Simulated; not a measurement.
## SrCa: what symmetry allows forces and stress to be

```
CELL_PARAMETERS angstrom
2.06737 1.19360 6.73499
-2.06737 1.19360 6.73499
0.00000 -2.38720 6.73499
ATOMIC_POSITIONS crystal
Sr 0.51856 0.51856 0.51856
Ca 0.00000 0.00000 0.00000
```

The calculation used DFT PBE, scalar-relativistic, plane waves, PAW.

Settings: cutoff 420 eV, Γ-centred mesh 12×12×12 on the computed 2-atom cell, Gaussian smearing of 0.10 eV; no spin polarisation.

This distorted cell has space group R3m, with 6 operations.

Q: Without a calculation: in which directions can each atom feel a force?

A: A force must be left unchanged by every operation that keeps its atom in place, so it lies in the space that those operations leave fixed. Atoms that the group maps onto each other feel forces of one size.
| atom | site symmetry | operations at the site | equivalent to atom | allowed force (Cartesian) |
| --- | --- | --- | --- | --- |
| Sr1 | 3m | 6 | 1 | along (0.00, 0.00, 1.00) |
| Ca2 | 3m | 6 | 2 | along (0.00, 0.00, 1.00) |

That leaves 2 independent force components of 6, tied by 1 condition that the forces sum to zero, so 1 remains. A relaxation in this cell that keeps the symmetry moves the atoms in these directions alone.

Q: And the stress tensor?

A: It must be invariant under the point group, which leaves 2 independent components: yz, xz, xy vanish; xx = yy.

Q: Do the computed values obey this?

A: Yes. Forces (eV/Å):
```
Sr1  0.000  0.000 -0.550
Ca2  0.000  0.000  0.550
```

Stress (GPa, compression positive, xx yy zz yz xz xy): -0.14 -0.14 0.30 0.00 0.00 0.00. The program imposes the same operations on density, forces and stress, so this confirms the analysis and is no independent test of the calculation.

The PBE single point behind this (2 atoms in its input) took 26 s (wall time) on one thread (processor not recorded). The command was `dft run input.yaml --threads 1 --pin off --max-ram 1331MiB --backend cpu --events-out ev --progress --plain --runs-dir out`. The program was a development build.
